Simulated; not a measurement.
# Calculated ¹⁷O NMR of the central transition for Na₂H₂CO₄

Cell: a Materials Project structure (computed, not necessarily an observed phase).

Space group Pca2_1 (No. 29); a = 10.7771, b = 5.2819, c = 6.4891 Å.

| site | Wyckoff | site symmetry | x | y | z |
| --- | --- | --- | --- | --- | --- |
| Na1 | 4a | 1 | 0.6932 | 0.8605 | 0.9998 |
| Na5 | 4a | 1 | 0.5012 | 0.3781 | 0.0644 |
| H9 | 4a | 1 | 0.4337 | 0.8374 | 0.1479 |
| H13 | 4a | 1 | 0.4094 | 0.8998 | 0.9178 |
| C | 4a | 1 | 0.7549 | 0.3980 | 0.7855 |
| O21 | 4a | 1 | 0.6375 | 0.4530 | 0.7988 |
| O25 | 4a | 1 | 0.8375 | 0.5754 | 0.7969 |
| O29 | 4a | 1 | 0.7888 | 0.1622 | 0.7606 |
| O33 | 4a | 1 | 0.4709 | 0.9317 | 0.0322 |

One atom of each set is listed.

Computed with an electronic-structure code: DFT, r2SCAN, plane waves and PAW, scalar-relativistic, 500 eV cutoff, Γ-centred 2×4×4 k-points, Fermi–Dirac smearing 0.02 eV.

¹⁷O has I = 5/2 and Q = -25.58 mb (Pyykkö 2018); at 35.2 T its Larmor frequency is ν₀ = 203.3 MHz. Only the quadrupole interaction is simulated: positions count from each site's isotropic chemical shift, and J coupling is left out, as are shift anisotropy and dipolar coupling, which fast spinning averages.

Question: Give C_Q, η, the quadrupolar product P_Q = |C_Q|(1 + η²/3)^½, the second-order isotropic shift and the breadth of the pattern (fast magic-angle spinning) for each O site.

Answer: 

| site | first shell | C_Q (MHz) | η | P_Q (MHz) | δ_QIS (ppm) | breadth (kHz) |
| --- | --- | --- | --- | --- | --- | --- |
| O21 | 1 C at 1.30 Å, 2 Na at 2.30–2.31 Å; also 1 H at 1.97 Å, 1 Na at 2.59 Å | -7.59 | 0.84 | 8.43 | -10.3 | 4.73 |
| O25 | 1 C at 1.29 Å; also 4 Na at 2.47–2.53 Å | 7.74 | 0.95 | 8.84 | -11.3 | 5.09 |
| O29 | 1 C at 1.31 Å; also 1 H at 1.69 Å, 3 Na at 2.33–2.84 Å | -7.71 | 0.86 | 8.61 | -10.8 | 4.92 |
| O33 | 2 H at 0.99–1.01 Å, angle 102°; also 4 Na at 2.39–3.20 Å | 7.97 | 0.84 | 8.85 | -11.4 | 5.22 |

δ_QIS = −(ν_Q²/30ν₀²)[I(I+1) − 3/4](1 + η²/3) × 10⁶ ppm with ν_Q = 3|C_Q|/[2I(2I−1)]; it falls as 1/B₀² in ppm, and the breadth as 1/B₀ in kHz.

The largest force is 0.7 eV/Å, so the atoms aren't at the calculated equilibrium and relaxing them would move these values.

Timing: the run behind this (36 atoms in its input) took 3.7 min (wall time) on one thread of Arm Neoverse V1. Launch command: `dft run input.yaml --threads 1 --pin off --max-ram 2560MiB --backend cpu --events-out ev --progress --plain --runs-dir out`. The host was shared, so the time is rough. The program was a development build.
